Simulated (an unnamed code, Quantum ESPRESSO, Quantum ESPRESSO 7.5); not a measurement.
# Nb(100), 5 layers against a metal electrode

Aim: potential against charge for Nb(100), 5 layers facing a metal electrode, and the capacitance that follows.

Method: plane-wave DFT, PBEsol, GBRV ultrasoft pseudopotentials (geometry by the unnamed code with PAW datasets; geometry under PBE), in Quantum ESPRESSO 7.5.

The experiments to compare with:

“Anisotropic work function of elemental crystals” (2019, arxiv:1902.07811) quotes from earlier work for Nb (clean (100) face): work function (clean (100) face) 3.97 eV.

## 1. Starting point

The cell holds 5 atoms: 5 Nb. Its edges and angles: a = 3.300 Å, b = 3.300 Å, c = 21.600 Å, α = 90.0°, β = 90.0°, γ = 90.0°. It derives from Nb. Vacuum lies along c.

## 2. Relaxation with the unnamed code

A relaxation in the unnamed code fixes the structure of this slab for the runs on it.

Contents of input.yaml:

```yaml
crystal:
  lattice:
    - [3.3, 0.0, 0.0]
    - [0.0, 3.3, 0.0]
    - [0.0, 0.0, 21.6]
  atoms:
    - { symbol: Nb, position: [0.0, 0.0, 0.3472222222] }
    - { symbol: Nb, position: [0.5, 0.5, 0.4236111111] }
    - { symbol: Nb, position: [0.0, 0.0, 0.5] }
    - { symbol: Nb, position: [0.5, 0.5, 0.5763888889] }
    - { symbol: Nb, position: [0.0, 0.0, 0.6527777778] }
kpoints:
  mp_grid: { grid: [8, 8, 1] }
hamiltonian:
  xc: pbe
scf:
  occupations: { method: fermi_dirac, width: 0.1 }
  convergence: { dr2_threshold: 1.0e-08 }
efield:
  axis: 3
  dipole_correction: true
  ramp_position: 0.97
  ramp_width: 0.04
relax:
  f_tol: 0.01
  constraints: [{ sites: [0, 1, 2] }]
output:
  write_potential: true
  write_density: true
  volumetric_format: npy
```

Run with:

```console
$ dft run input.yaml --threads 4 --pin off --max-ram 8192MiB --backend cpu --events-out ev --progress --plain --runs-dir out
```

Numbers of over 12 decimals in the logs are rounded to 6 here.

What it wrote:

```text
Engine: dft, aarch64-unknown-linux-gnu
Pseudopotentials: kind: paw
Pseudopotential: Nb, paw, valence charge 13, recommended cutoff 420 eV (normal), Nb.paw
Functional definition: PBE
  parameter kappa = 0.804
  parameter beta = 0.066725
  exchange = pbe_x(kappa = kappa, mu = beta*pi^2/3)
  correlation = pbe_c(beta = beta)
Crystal: 5 atoms, lattice volume = 235.224 Å³
Basis set: ecut = 420 eV, 4633 PW (Γ), exchange–correlation on 48×48×300 points (8 copies of the dense FFT grid, shifted against one another)
Bands: 39, of which v1, the nominal top of the filled ones, is band 33 counted from 1 (32 counted from 0)
Symmetry: 8 space group operations
k-points: 15 of 64
Non-local potential: Nb, projectors of the file, l = 0: 3, l = 1: 2, l = 2: 2, l = 3: 1
PAW form: soft (Blöchl's): semilocal exchange-correlation on the pseudo side does not see the compensation charge
PAW one-centre angular grid: Nb, 590 points (default); XC on 64 Gauss nodes
Initial density: superposition of atomic densities (neutral atoms: chi_scale 0, normalization atom), corrected by the library's trained network
Initial wavefunctions: pseudopotential atomic-orbital guess
Functional: x = pbe(κ = 0.804, μ = 0.219515), c = pbe(β = 0.066725)
SCF iter   1: F=—  HF=-22758.154751 eV  |F-HF|=—  |Δ(HF+E_count)|=         —  Δρ=8.84e-3  dr2=2.54e0  ethr=1.77e-3  p=-0.001 e·Å  D=-1.10e-3 V/Å  ΔV_dip=0.02 eV  dr2_dipole=1.38e-3  V_vac-E_F(+/−)=3.99/3.96 eV  ⟨swp⟩=8.2  Hψ=2733  notcnv=0
efield: sawtooth ramp at fractional position 0.9700 (set: `efield.ramp_position`, or a place that a band, a saddle search or an elastic batch's reference lends), width 0.0400; the density the first Hamiltonian is built on has a dipole p = -0.001 e·Å; the dipole correction subtracts the counter field D = -1.10e-3 V/Å, which shifts the + side's vacuum level by +0.02 eV against the − side's; the planar-averaged density in the ramp window peaks in size at 5.9e-5 e/Å³
preconditioner: auto → LDOS  [metal: Δε(μ)=0.047 eV  Ē_g=2.892 eV  σ=0.100 eV  W_gap=0.12  n_scr=42 (ndim 8)  ℏωp=12.1 eV  f_vac=0.515  D(μ)=6.48/eV (n_scr^D=50)  β→1.0]
SCF iter   2: F=—  HF=-22758.092065 eV  |F-HF|=—  |Δ(HF+E_count)|=   6.27e-2  Δρ=5.68e-3  dr2=9.04e-1  ethr=1.77e-3  p=0.000 e·Å  D=1.09e-4 V/Å  ΔV_dip=-0.00 eV  dr2_dipole=9.16e-5  V_vac-E_F(+/−)=3.62/3.62 eV  ⟨swp⟩=2.6  Hψ=805  notcnv=0
SCF iter   3: F=—  HF=-22758.063990 eV  |F-HF|=—  |Δ(HF+E_count)|=   2.81e-2  Δρ=7.78e-4  dr2=3.81e-3  ethr=1.39e-3  p=-0.000 e·Å  D=-1.74e-4 V/Å  ΔV_dip=0.00 eV  dr2_dipole=6.02e-5  V_vac-E_F(+/−)=3.72/3.72 eV  ⟨swp⟩=1.9  Hψ=652  notcnv=0
SCF iter   4: F=—  HF=-22758.065676 eV  |F-HF|=—  |Δ(HF+E_count)|=   1.69e-3  Δρ=3.98e-4  dr2=8.93e-4  ethr=5.87e-6  p=0.000 e·Å  D=1.36e-6 V/Å  ΔV_dip=-0.00 eV  dr2_dipole=9.08e-7  V_vac-E_F(+/−)=3.71/3.71 eV  ⟨swp⟩=2.3  Hψ=809  notcnv=0
SCF iter   5: F=—  HF=-22758.065635 eV  |F-HF|=—  |Δ(HF+E_count)|=   4.09e-5  Δρ=1.15e-4  dr2=6.37e-5  ethr=1.37e-6  p=-0.000 e·Å  D=-1.82e-6 V/Å  ΔV_dip=0.00 eV  dr2_dipole=1.20e-7  V_vac-E_F(+/−)=3.71/3.71 eV  ⟨swp⟩=2.1  Hψ=790  notcnv=0
SCF iter   6: F=—  HF=-22758.065638 eV  |F-HF|=—  |Δ(HF+E_count)|=   3.50e-6  Δρ=3.20e-5  dr2=2.45e-5  ethr=9.80e-8  p=0.000 e·Å  D=4.40e-6 V/Å  ΔV_dip=-0.00 eV  dr2_dipole=5.06e-8  V_vac-E_F(+/−)=3.71/3.71 eV  ⟨swp⟩=2.4  Hψ=810  notcnv=0
SCF iter   7: F=—  HF=-22758.065638 eV  |F-HF|=—  |Δ(HF+E_count)|=   4.41e-8  Δρ=1.17e-5  dr2=7.47e-7  ethr=3.77e-8  p=0.000 e·Å  D=3.86e-6 V/Å  ΔV_dip=-0.00 eV  dr2_dipole=5.33e-9  V_vac-E_F(+/−)=3.72/3.72 eV  ⟨swp⟩=1.7  Hψ=615  notcnv=0
SCF iter   8: F=—  HF=-22758.065720 eV  |F-HF|=—  |Δ(HF+E_count)|=   8.14e-5  Δρ=4.22e-6  dr2=2.50e-7  ethr=1.15e-9  p=0.000 e·Å  D=5.64e-6 V/Å  ΔV_dip=-0.00 eV  dr2_dipole=3.78e-10  V_vac-E_F(+/−)=3.72/3.72 eV  ⟨swp⟩=2.7  Hψ=936  notcnv=0
SCF iter   9: F=-22758.065720 eV  HF=-22758.065720 eV  |F-HF|=5.33e-9  |Δ(HF+E_count)|=   2.71e-8  Δρ=1.72e-6  dr2=9.67e-9  ethr=1.54e-11  p=0.000 e·Å  D=5.83e-6 V/Å  ΔV_dip=-0.00 eV  dr2_dipole=1.40e-10  V_vac-E_F(+/−)=3.72/3.72 eV  ⟨swp⟩=8.7  Hψ=4525  notcnv=0
SCF 1 converged in 9 iterations: F = -22758.065720 eV  dr2 = 9.67e-9
  greatest PAW one-centre occupation: 0.998 electrons in one spin orbital (limit 2), on the Nb atom at site 3 (counted from 0), in its partial waves of l = 0
relax step   1: F+E_penalty+E_count = -22758.06571987 eV  Δ(F+E_penalty+E_count) = +0.000e0 eV  max|allowed force component| = 1.211e0 eV/Å  Δτ_max = 0.0000 Å  (9 SCF iters, accepted)
Initial density: handed on by an earlier stage of this run
Initial wavefunctions: those handed on with the density
SCF iter   1: F=—  HF=-22758.299730 eV  |F-HF|=—  |Δ(HF+E_count)|=         —  Δρ=1.54e-2  dr2=3.59e0  ethr=3.10e-3  p=0.000 e·Å  D=5.83e-6 V/Å  ΔV_dip=-0.00 eV  dr2_dipole=8.86e-1  V_vac-E_F(+/−)=3.80/3.80 eV  ⟨swp⟩=6.1  Hψ=1583  notcnv=0
efield: sawtooth ramp at fractional position 0.9700 (set: `efield.ramp_position`, or a place that a band, a saddle search or an elastic batch's reference lends), width 0.0400; the density the first Hamiltonian is built on has a dipole p = 0.000 e·Å; the dipole correction subtracts the counter field D = 5.83e-6 V/Å, which shifts the + side's vacuum level by -0.00 eV against the − side's; the planar-averaged density in the ramp window peaks in size at 4.1e-6 e/Å³
preconditioner: auto → LDOS  [metal: Δε(μ)=0.058 eV  Ē_g=2.937 eV  σ=0.100 eV  W_gap=0.14  n_scr=42 (ndim 8)  ℏωp=12.1 eV  f_vac=0.519  D(μ)=5.64/eV (n_scr^D=34)  β→1.0]
SCF iter   2: F=—  HF=-22758.162713 eV  |F-HF|=—  |Δ(HF+E_count)|=   1.37e-1  Δρ=7.15e-3  dr2=3.75e-1  ethr=3.10e-3  p=0.005 e·Å  D=4.20e-3 V/Å  ΔV_dip=-0.09 eV  dr2_dipole=3.65e-5  V_vac-E_F(+/−)=3.66/3.75 eV  ⟨swp⟩=2.3  Hψ=878  notcnv=0
SCF iter   3: F=—  HF=-22758.132612 eV  |F-HF|=—  |Δ(HF+E_count)|=   3.01e-2  Δρ=2.24e-3  dr2=6.10e-2  ethr=5.77e-4  p=0.007 e·Å  D=5.75e-3 V/Å  ΔV_dip=-0.12 eV  dr2_dipole=7.51e-3  V_vac-E_F(+/−)=3.62/3.74 eV  ⟨swp⟩=2.1  Hψ=869  notcnv=0
SCF iter   4: F=—  HF=-22758.128873 eV  |F-HF|=—  |Δ(HF+E_count)|=   3.74e-3  Δρ=4.43e-4  dr2=1.34e-3  ethr=9.38e-5  p=0.008 e·Å  D=6.51e-3 V/Å  ΔV_dip=-0.14 eV  dr2_dipole=8.88e-6  V_vac-E_F(+/−)=3.59/3.73 eV  ⟨swp⟩=2.1  Hψ=758  notcnv=0
SCF iter   5: F=—  HF=-22758.128615 eV  |F-HF|=—  |Δ(HF+E_count)|=   2.58e-4  Δρ=1.16e-4  dr2=8.88e-5  ethr=2.06e-6  p=0.010 e·Å  D=7.47e-3 V/Å  ΔV_dip=-0.16 eV  dr2_dipole=1.78e-6  V_vac-E_F(+/−)=3.57/3.73 eV  ⟨swp⟩=2.3  Hψ=813  notcnv=0
[...]
SCF iter   5: F=—  HF=-22758.197609 eV  |F-HF|=—  |Δ(HF+E_count)|=   1.24e-4  Δρ=8.28e-5  dr2=4.50e-5  ethr=6.81e-7  p=0.010 e·Å  D=7.52e-3 V/Å  ΔV_dip=-0.16 eV  dr2_dipole=8.57e-6  V_vac-E_F(+/−)=3.57/3.73 eV  ⟨swp⟩=2.5  Hψ=868  notcnv=0
SCF iter   6: F=—  HF=-22758.197594 eV  |F-HF|=—  |Δ(HF+E_count)|=   1.57e-5  Δρ=3.85e-5  dr2=1.62e-5  ethr=6.93e-8  p=0.009 e·Å  D=6.91e-3 V/Å  ΔV_dip=-0.15 eV  dr2_dipole=3.98e-6  V_vac-E_F(+/−)=3.58/3.73 eV  ⟨swp⟩=2.5  Hψ=1000  notcnv=0
SCF iter   7: F=—  HF=-22758.197594 eV  |F-HF|=—  |Δ(HF+E_count)|=   2.02e-7  Δρ=1.06e-5  dr2=1.07e-6  ethr=2.50e-8  p=0.009 e·Å  D=6.61e-3 V/Å  ΔV_dip=-0.14 eV  dr2_dipole=8.15e-8  V_vac-E_F(+/−)=3.59/3.73 eV  ⟨swp⟩=2.1  Hψ=770  notcnv=0
SCF iter   8: F=—  HF=-22758.197674 eV  |F-HF|=—  |Δ(HF+E_count)|=   8.03e-5  Δρ=4.10e-6  dr2=7.57e-8  ethr=1.65e-9  p=0.008 e·Å  D=6.53e-3 V/Å  ΔV_dip=-0.14 eV  dr2_dipole=6.87e-9  V_vac-E_F(+/−)=3.59/3.73 eV  ⟨swp⟩=2.3  Hψ=848  notcnv=0
SCF iter   9: F=-22758.197674 eV  HF=-22758.197674 eV  |F-HF|=4.00e-9  |Δ(HF+E_count)|=   2.27e-8  Δρ=1.02e-6  dr2=7.38e-9  ethr=1.54e-11  p=0.008 e·Å  D=6.51e-3 V/Å  ΔV_dip=-0.14 eV  dr2_dipole=3.41e-10  V_vac-E_F(+/−)=3.59/3.73 eV  ⟨swp⟩=10.2  Hψ=4273  notcnv=0
SCF 3 converged in 9 iterations: F = -22758.197674 eV  dr2 = 7.38e-9
relax step   3: F+E_penalty+E_count = -22758.19767403 eV  Δ(F+E_penalty+E_count) = -6.900e-2 eV  max|allowed force component| = 2.004e-1 eV/Å  Δτ_max = 0.1236 Å  (9 SCF iters, accepted)
[...]
relax step   4: F+E_penalty+E_count = -22758.19944964 eV  Δ(F+E_penalty+E_count) = -1.776e-3 eV  max|allowed force component| = 9.377e-2 eV/Å  Δτ_max = 0.0445 Å  (9 SCF iters, accepted)
SCF iter   1: F=—  HF=-22758.202109 eV  |F-HF|=—  |Δ(HF+E_count)|=         —  Δρ=1.66e-3  dr2=3.66e-2  ethr=9.00e-4  p=0.009 e·Å  D=6.54e-3 V/Å  ΔV_dip=-0.14 eV  dr2_dipole=4.70e-3  V_vac-E_F(+/−)=3.59/3.73 eV  ⟨swp⟩=1.9  Hψ=873  notcnv=0
efield: sawtooth ramp at fractional position 0.9700 (set: `efield.ramp_position`, or a place that a band, a saddle search or an elastic batch's reference lends), width 0.0400; the density the first Hamiltonian is built on has a dipole p = 0.009 e·Å; the dipole correction subtracts the counter field D = 6.54e-3 V/Å, which shifts the + side's vacuum level by -0.14 eV against the − side's; the planar-averaged density in the ramp window peaks in size at 2.4e-6 e/Å³
preconditioner: auto → LDOS  [metal: Δε(μ)=0.032 eV  Ē_g=2.900 eV  σ=0.100 eV  W_gap=0.08  n_scr=42 (ndim 8)  ℏωp=12.1 eV  f_vac=0.521  D(μ)=5.68/eV (n_scr^D=34)  β→1.0]
SCF iter   2: F=—  HF=-22758.200983 eV  |F-HF|=—  |Δ(HF+E_count)|=   1.13e-3  Δρ=7.94e-4  dr2=1.18e-2  ethr=5.64e-5  p=0.010 e·Å  D=7.79e-3 V/Å  ΔV_dip=-0.17 eV  dr2_dipole=1.39e-3  V_vac-E_F(+/−)=3.56/3.73 eV  ⟨swp⟩=1.2  Hψ=708  notcnv=0
SCF iter   3: F=—  HF=-22758.200578 eV  |F-HF|=—  |Δ(HF+E_count)|=   4.04e-4  Δρ=1.89e-4  dr2=5.32e-4  ethr=1.81e-5  p=0.009 e·Å  D=6.90e-3 V/Å  ΔV_dip=-0.15 eV  dr2_dipole=7.07e-5  V_vac-E_F(+/−)=3.58/3.73 eV  ⟨swp⟩=2.0  Hψ=656  notcnv=0
SCF iter   4: F=—  HF=-22758.200538 eV  |F-HF|=—  |Δ(HF+E_count)|=   3.98e-5  Δρ=4.16e-5  dr2=1.45e-5  ethr=8.18e-7  p=0.009 e·Å  D=6.87e-3 V/Å  ΔV_dip=-0.15 eV  dr2_dipole=4.28e-6  V_vac-E_F(+/−)=3.58/3.73 eV  ⟨swp⟩=2.2  Hψ=796  notcnv=0
SCF iter   5: F=—  HF=-22758.200531 eV  |F-HF|=—  |Δ(HF+E_count)|=   7.27e-6  Δρ=9.45e-6  dr2=5.75e-7  ethr=2.24e-8  p=0.009 e·Å  D=6.79e-3 V/Å  ΔV_dip=-0.15 eV  dr2_dipole=1.11e-7  V_vac-E_F(+/−)=3.58/3.73 eV  ⟨swp⟩=2.8  Hψ=958  notcnv=0
SCF iter   6: F=—  HF=-22758.200613 eV  |F-HF|=—  |Δ(HF+E_count)|=   8.20e-5  Δρ=4.31e-6  dr2=2.55e-7  ethr=8.84e-10  p=0.009 e·Å  D=6.73e-3 V/Å  ΔV_dip=-0.15 eV  dr2_dipole=1.42e-7  V_vac-E_F(+/−)=3.58/3.73 eV  ⟨swp⟩=2.6  Hψ=955  notcnv=0
SCF iter   7: F=—  HF=-22758.200613 eV  |F-HF|=—  |Δ(HF+E_count)|=  2.11e-10  Δρ=1.52e-6  dr2=3.37e-8  ethr=3.92e-10  p=0.009 e·Å  D=6.70e-3 V/Å  ΔV_dip=-0.14 eV  dr2_dipole=1.72e-9  V_vac-E_F(+/−)=3.58/3.73 eV  ⟨swp⟩=2.2  Hψ=750  notcnv=0
SCF iter   8: F=-22758.200613 eV  HF=-22758.200613 eV  |F-HF|=1.06e-9  |Δ(HF+E_count)|=   1.56e-9  Δρ=4.37e-7  dr2=1.59e-9  ethr=1.54e-11  p=0.009 e·Å  D=6.70e-3 V/Å  ΔV_dip=-0.14 eV  dr2_dipole=7.56e-12  V_vac-E_F(+/−)=3.58/3.73 eV  ⟨swp⟩=9.5  Hψ=4043  notcnv=0
SCF 5 converged in 8 iterations: F = -22758.200613 eV  dr2 = 1.59e-9
relax step   5: F+E_penalty+E_count = -22758.20061322 eV  Δ(F+E_penalty+E_count) = -1.164e-3 eV  max|allowed force component| = 5.883e-3 eV/Å  Δτ_max = 0.0212 Å  (8 SCF iters, accepted)
NSCF: frozen V_eff on 15 k-points
the band table was solved once a step of the walk had ended and its energy, with any forces and stress, was formed, with the checks that follow a solve (2536 applications of the Hamiltonian). They found nothing against the state; the energy, forces and stress were not computed again (output.eigenvalues in the input reference)
WARN: The output density's exchange-correlation potential varies sharply where the density is thin. Do not read a vacuum level from v_tot or v_xc, or from such a field of the output density. On a cell that repeats whose density bears no net charge and no dipole along the vacuum's axis use v_es (v_loc + v_h of the components); under efield.dipole_correction with no amplitude use v_es + v_field, which holds any externa [...]
SCF converged after 8 iterations
Free energy (F): -22758.200613 eV
Harris-Foulkes:  -22758.200613 eV  (|F-HF|=1.06e-9)
Internal energy: -22758.000585 eV  (E = F + TS)
E sigma→0 (E₀):  -22758.100599 eV
Entropy (-TS):   -0.200029 eV (-40.006 meV/atom)
Fermi energy:    4.772232 eV
Dipole field:    D = 0.006699 V/Å  (p = 0.008709 e·Å, saw-weighted, corrected)
Work function:   Φ+ = 3.5849 eV   Φ− = 3.7296 eV
Levels:          The Fermi level and band energies are counted from a zero that moves with the ramp; work functions are not
--- Per-component energies (eV) ---
  E_band       = -1197.947823
  E_kinetic    = 1967.297376
  E_local      = -53175.021755  (includes V_loc(G=0)·N_el)
  E_nonlocal   = 602.136995
  E_hartree    = 25502.692758
  E_xc         = -873.315318
  E_vxc        = -1058.765017  (∫ρ·V_xc dr)
  E_paw        = -15367.537145  (= ΣΔE_a)
  E_vpaw       = -538.903675  (= ΣTr[D̂ρ^β])
  E_aug_tail   = 0.000034  (compensation charges beyond the density's cutoff)
  E_efield     = 0.000029  (sawtooth field / dipole correction)
  E_vefield    = -0.083473  (∫n·V_field dr)
  E_ewald      = 18585.746442
  E_smearing   = -0.200029  (= −TS)
  E_closure    = -0.000000  (closes the sum)
  Σ components = -22758.200613   (vs F -22758.200613, Δ=0.00e0)
--- Forces (eV/Å), atoms counted from 1 ---
  atom   1  Nb    -0.00000000     0.00000000     1.29594281
  atom   2  Nb     0.00000000     0.00000000    -1.27451667
  atom   3  Nb     0.00000000     0.00000000    -0.02048552
  atom   4  Nb     0.00000000     0.00000000     0.00494611
  atom   5  Nb     0.00000000     0.00000000    -0.00588347
  max |Σ_I F_I| component: 3.26e-6 eV/Å
--- Band table (eV; the first three rows and the last of 15) ---
  k-point 0: bands = [... 29 lower, 4.9529, 4.9597, 4.9597, 5.0134, 5.1648, 5.1648, 5.5974, 5.6533, ... 2 higher]
  k-point 1: bands = [... 29 lower, 4.4675, 4.6185, 4.7900, 4.9651, 5.1272, 5.2690, 5.4068, 5.6926, ... 2 higher]
  k-point 2: bands = [... 29 lower, 4.0288, 4.1644, 4.5920, 4.6204, 4.9333, 5.1109, 5.9972, 6.2068, ... 2 higher]
  k-point 14: bands = [... 29 lower, 3.7743, 3.7743, 4.9475, 4.9475, 6.9852, 6.9886, 6.9886, 7.0424, ... 2 higher]
--- Relaxed structure (5 steps of the walk, 5 accepted, 0 SCFs on fresh bases) ---
  F+E_penalty+E_count = -22758.20061322 eV   max|allowed force component| = 5.883e-3 eV/Å
  atoms:
    - { symbol: Nb, position: [0.0, 0.0, 0.3472222222] }
    - { symbol: Nb, position: [0.5, 0.5, 0.4236111111] }
    - { symbol: Nb, position: [0.0, 0.0, 0.5] }
    - { symbol: Nb, position: [0.5, 0.5, 0.578461] }
    - { symbol: Nb, position: [0, 0.0, 0.645109] }
```

Elapsed: 15 s, on 4 threads of Arm Neoverse V1, shared host; peak memory 0.55 GiB; 57 s of CPU time.

The steps of the relaxation:

```
step  energy less that of the first step (eV)  largest force component (eV/Å)
   1                                   0.0000                          1.2108
   2                                  -0.0630                          1.2553
   3                                  -0.1320                          0.2004
   4                                  -0.1337                          0.0938
   5                                  -0.1349                          0.0059
```

Forces are held to the 8 operations that the run works with; a distortion that breaks them can't arise in this run.

The atoms that moved most (Å):

```
atom     dx     dy      dz  length
 Nb5  0.000  0.000  -0.166   0.166
 Nb4  0.000  0.000   0.045   0.045
```

Final coordinates:

```xyz
5
Lattice="3.3000 0.0000 0.0000 0.0000 3.3000 0.0000 0.0000 0.0000 21.6000" Properties=species:S:1:pos:R:3
Nb    0.0000    0.0000    7.5000
Nb    1.6500    1.6500    9.1500
Nb    0.0000    0.0000   10.8000
Nb    1.6500    1.6500   12.4947
Nb    0.0000    0.0000   13.9344
```

The relaxation lowers the energy by 27 meV an atom. Held were the atoms numbered 1, 2 and 3; the forces quoted are those on the free ones.

This step gave:

* free energy: -22758.2006 eV
* energy at zero smearing: -22758.1006 eV
* smearing term TS: 0.2000 eV
* Fermi energy: 4.772 eV
* symmetry operations: 8
* work function of the upper face: 3.585 eV
* work function of the lower face: 3.730 eV
* dipole along the normal: 0.008709 e·Å

(Continued in part 2 of 6.)

[Logs are printed without paths, hosts, clocks, repeated set-up lines and the standing remarks that a program may print on its own settings, such as how far it seeks lower states.]

[Hosts, paths, dates, database ids (printed as entryN), source tags and the programs' standing remarks are cut or masked in the printed files.]

[Maps of the electrostatic potential energy from the unnamed code leave out the sawtooth potential of an applied field or a dipole correction, so their vacuum need not be flat; planar profiles and work functions include it.]
